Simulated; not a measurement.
# Deforming Ga₂Pt

```
CELL_PARAMETERS angstrom
0.00000 2.95550 2.95550
2.95550 0.00000 2.95550
2.95550 2.95550 0.00000
ATOMIC_POSITIONS crystal
Ga 0.25000 0.25000 0.25000
Ga 0.75000 0.75000 0.75000
Pt 0.00000 0.00000 0.00000
```

Atom numbers follow the list: Ga1, Ga2, Pt3.

The cell is COD entry 9009033, as deposited and not checked against the literature; nothing was relaxed.

No spin–orbit coupling, which matters for the heavy atoms here.

The calculation used an electronic-structure code, DFT, PBEsol, all-electron PAW with datasets made for the crystal, scalar-relativistic.

Settings: a Γ-centred 12×12×12 k mesh, Fermi–Dirac smearing of 0.05 eV, cutoff 300 eV (chosen by the program for this cell), no spin polarisation.

The unchanged cell is at 0.62 GPa.

In a metal, stresses and small energies carry noise from the k mesh.

x, y and z are the Cartesian axes of the cell as listed; fractional coordinates follow a strain, and an engineering shear is twice the off-diagonal strain component.

With equal xy, yz and zx engineering shear strains of -2 %: energy change +6 meV/atom; stress change (xx, yy, zz, yz, xz, xy) 0.23, 0.23, 0.23, 1.91, 1.91, 1.91 GPa, compression positive; change of the force on Ga1 (0.176, 0.176, 0.176) eV/Å.

With equal xy, yz and zx engineering shear strains of -1 %: energy change +1 meV/atom; stress change (xx, yy, zz, yz, xz, xy) 0.05, 0.05, 0.05, 0.93, 0.93, 0.93 GPa, compression positive; change of the force on Ga2 (-0.084, -0.084, -0.084) eV/Å.

Problem. With this change (equal xy, yz and zx engineering shear strains of +1 %), what becomes of the energy and stress and forces?

Solution. Energy change +1 meV/atom; stress change (xx, yy, zz, yz, xz, xy) 0.06, 0.06, 0.06, -0.83, -0.83, -0.83 GPa, compression positive; change of the force on Ga1 (-0.080, -0.080, -0.080) eV/Å.

Problem. With this change (equal xy, yz and zx engineering shear strains of +2 %), what becomes of the energy and stress and forces?

Solution. Energy change +5 meV/atom; stress change (xx, yy, zz, yz, xz, xy) 0.22, 0.22, 0.22, -1.56, -1.56, -1.56 GPa, compression positive; change of the force on Ga1 (-0.154, -0.154, -0.154) eV/Å.

Timing: 5 timed runs behind this (inputs of 3 atoms) needed 59 s to 2.2 min of wall time each (median 1.9 min), on one thread of Arm Neoverse V1. Launch command: `dft run input.yaml --threads 1 --pin off --max-ram 4096MiB --backend cpu --events-out ev --progress --plain --runs-dir out`. The hosts were shared, so the times are rough. The program was a development build.
